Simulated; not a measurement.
These are results of DFT PBE, scalar-relativistic, plane waves, PAW, not measurements. Settings: cutoff 420 eV, Γ-centred meshes spaced at most about 0.3 Å⁻¹, and about 0.25 Å⁻¹ or finer for metals (2π included), Gaussian smearing. Spin is collinear in cells that carry moments; the others ran without spin or lost their moments.

Each guess is relaxed in cell and atoms at zero pressure, on a coarse mesh first where it starts far from rest and then on a converged one. The steps can't lower the symmetry of the start, but it can rise. Energies are static (0 K, no zero-point motion).

Two unrelaxed guesses for Ti₂AlC:

Guess 1.

```xyz
4
Lattice="2.4578 -2.5252 0.0000 2.4578 2.5252 0.0000 0.0000 0.0000 4.3755" Properties=species:S:1:pos:R:3 pbc="T T T"
Ti    0.0000    0.0000    1.0939
Ti    0.0000    0.0000    3.2816
Al    2.4578    0.0000    2.1878
C     2.4578    0.0000    0.0000
```

Guess 2.

```xyz
4
Lattice="2.7652 -2.6923 0.0000 2.7652 2.6923 0.0000 -1.1912 0.0000 4.3030" Properties=species:S:1:pos:R:3 pbc="T T T"
Ti    2.7652    0.0000    0.0000
Ti    2.1696    0.0000    2.1515
Al   -0.5956    0.0000    2.1515
C     0.0000    0.0000    0.0000
```

Question: Which guess leads to the lower structure, and by how much?

Answer: Guess 1 ends lower, by 0.45 eV/atom. Guess 1: Cmmm at 13.6 Å³/atom → P4/mmm at 13.2 Å³/atom; Guess 2: C2/m at 16.0 Å³/atom → P4/mmm at 14.0 Å³/atom. Counting Al or Ti atoms around C (for each partner element, those within 1.25 times its shortest distance or 1.15 times the sum of covalent radii, where it is the nearest in units of that sum or under 1.3), the end of guess 1 has C 8 and the end of guess 2 has C 6. End of guess 1. Conventional cell: a = 2.761 Å, c = 6.932 Å. Al has 4 Al at 2.76 Å and 8 Ti at 2.97 Å; Ti is surrounded by 4 C at 2.31 Å, 1 Ti at 2.47 Å, 4 Ti at 2.76 Å and 4 Al at 2.97 Å; C has 8 Ti at 2.31 Å and 4 C at 2.76 Å. End of guess 2. Conventional cell: a = 3.409 Å, c = 4.833 Å. Ti on its first site is surrounded by 4 C at 2.41 Å, 2 Al at 2.42 Å and 12 Ti at 3.41 Å; around Al lie 6 Ti at 2.41–2.42 Å; C is surrounded by 6 Ti at 2.41–2.42 Å; 1 more site not described.

Ends held by symmetry can be saddle points. Neither end is the lowest form computed: that has the MAX phase (211) type, space group P6_3/mmc (No. 194), is reached from a Materials Project cell and lies 0.59 eV/atom below the better end. The magnetic state reached may not be the lowest. Some structure types and database cells were kept out of the candidates from the start, so a known form may be missing.
